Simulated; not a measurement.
All numbers below come from DFT PBE, scalar-relativistic, plane waves, PAW. All cells share a 420 eV cutoff and Γ-centred k meshes spaced about 0.3 Å⁻¹ or finer (0.25 for metals, 2π included). No spin polarisation.

A search over trial structures of GePt gave this relaxed cell.

```cif
data_structure
_symmetry_space_group_name_H-M 'P 1'
_symmetry_Int_Tables_number 1
_cell_length_a 5.8183
_cell_length_b 3.7525
_cell_length_c 6.1848
_cell_angle_alpha 90.000
_cell_angle_beta 90.000
_cell_angle_gamma 90.000
_cell_volume 135.03
loop_
_atom_site_label
_atom_site_type_symbol
_atom_site_fract_x
_atom_site_fract_y
_atom_site_fract_z
_atom_site_occupancy
Ge1 Ge 0.18674 0.25000 0.58812 1
Ge2 Ge 0.31326 0.75000 0.08812 1
Ge3 Ge 0.81326 0.75000 0.41188 1
Ge4 Ge 0.68674 0.25000 0.91188 1
Pt1 Pt 0.49771 0.25000 0.30731 1
Pt2 Pt 0.00229 0.75000 0.80731 1
Pt3 Pt 0.50229 0.75000 0.69269 1
Pt4 Pt 0.99771 0.25000 0.19269 1
```

**Question.** Does it survive phonon and random-displacement tests?

**Answer.** As far as tested, yes. The phonons on a 1×2×1 q mesh of the computed 8-atom cell show no imaginary mode. (Phonon run: 6×8×6 k mesh, Gaussian smearing of 0.10 eV.) After random moves of the atoms it relaxes back. The optical modes at Γ run from 39 to 241 cm⁻¹. The cell is of the MnP type. Around Ge lie 6 Pt at 2.51–2.70 Å and 2 Ge at 3.07 Å; around Pt lie 6 Ge at 2.51–2.70 Å and 4 Pt at 2.99–3.03 Å. It has the structure into which a cell as deposited in COD relaxes.

These runs have no spin–orbit coupling, which can matter for Pt. Phonons of metals hang on the k mesh and the smearing.

Wall-clock times, where recorded: PBE cell relaxation (2 runs, 8 atoms), 50 to 74 s each on one thread; PBE phonon run, 3.3 min on 3 threads. They ran on AMD EPYC 9R45 (Zen 5). Launch command of the longest: `dft run input.yaml --threads 3 --pin off --max-ram 7680MiB --backend cpu --events-out ev --progress --plain --runs-dir out`. This isn't a like-for-like benchmark. The hosts were shared, and the program was a development build.
